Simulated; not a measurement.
# Calculated gradients around a point defect for ZnSe with Cl replacing Se

Defect: Cl replacing Se, cell charge +1, 54 atoms; a supercell of ZnSe (zinc blende type, F-43m) built from a structure deposited in the COD, with the ions relaxed around the defect (PBE).

Space group F-43m (No. 216); a = 17.0028 Å.

| site | Wyckoff | site symmetry | x | y | z |
| --- | --- | --- | --- | --- | --- |
| Zn1 | 16e | .3m | 0.4110 | 0.0890 | 0.4110 |
| Zn3 | 24g | 2.mm | 0.7500 | 0.0835 | 0.7500 |
| Zn5 | 48h | ..m | 0.7514 | 0.9170 | 0.5830 |
| Zn14 | 4d | -43m | 0.7500 | 0.7500 | 0.7500 |
| Zn18 | 16e | .3m | 0.0834 | 0.5834 | 0.9166 |
| Cl | 4a | -43m | 0.5000 | 0.0000 | 0.5000 |
| Se29 | 48h | ..m | 0.6667 | 0.9988 | 0.6667 |
| Se32 | 16e | .3m | 0.8332 | 0.8332 | 0.6668 |
| Se36 | 16e | .3m | 0.1666 | 0.6666 | 0.8334 |
| Se42 | 24f | 2.mm | 0.0000 | 0.6662 | 0.0000 |

One atom of each set is listed; the run and its k-mesh use a cell of 54 atoms with edges of 12.02, 12.02, 12.02 Å.

The numbers come from a DFT calculation (PBE, plane waves and PAW, scalar-relativistic, 420 eV cutoff, Γ-centred 2×2×2 k-points, Fermi–Dirac smearing 0.01 eV, cell charge +1).

V_zz is the principal component of the electric field gradient with the largest magnitude, η = (V_xx − V_yy)/V_zz and C_Q = eQV_zz/h.

Moments used: Q(35Cl) = -81.12 mb; Q(67Zn) = 122.0 mb. A dash for C_Q marks nuclei without such a moment.

(1) List the sites by distance from the defect with their parameters.

Results:

(1) The run is not spin-polarised.

```tsv
site	atoms alike	distance (Å)	V_zz (10²¹ V/m²)	η	C_Q (MHz)
Cl	1	0.00	0.00	–	0
Zn1	4	2.62	8.61	0.00	25.4
Se29	12	4.01	2.93	0.20	–
Zn5	12	4.72	-0.57	0.99	-1.69
Se42	6	5.68	0.57	0.33	–
Zn3	6	6.18	-0.49	0.91	-1.44
Se32	4	6.94	-0.21	0.00	–
Zn14	1	7.36	0.00	–	0
```

The nearest sites are listed, then the nearest (where missing) and the farthest of each element: 8 of 10 sites, with |V_zz| up to 0.57 on the others.

In the pure host every site is cubic and has no gradient, so all of these come from the defect and its images.

The impurity has 4 Zn at 2.62 Å.

The defect repeats with the cell of 54 atoms, so it feels its images. Zn3, Se32 and Zn14 lie about as near to a second image as to the first, so V_zz and η there (zeros too) aren't those beside a lone defect. The relaxation keeps the site symmetry -43m of the start, so the impurity can't leave its site; a start off the site could end lower. A uniform background compensates the cell's charge. Where η is near 1 the sign of V_zz means little.

The relaxation (4 steps) took 3.4 min of wall time (13 min of CPU time) and 5.8 GiB at its peak, on 4 threads of Arm Neoverse V1 (aarch64; 8 cores open to the job, memory cap 8.0 GiB, no GPU), a shared host with a load of 0.5 a core.
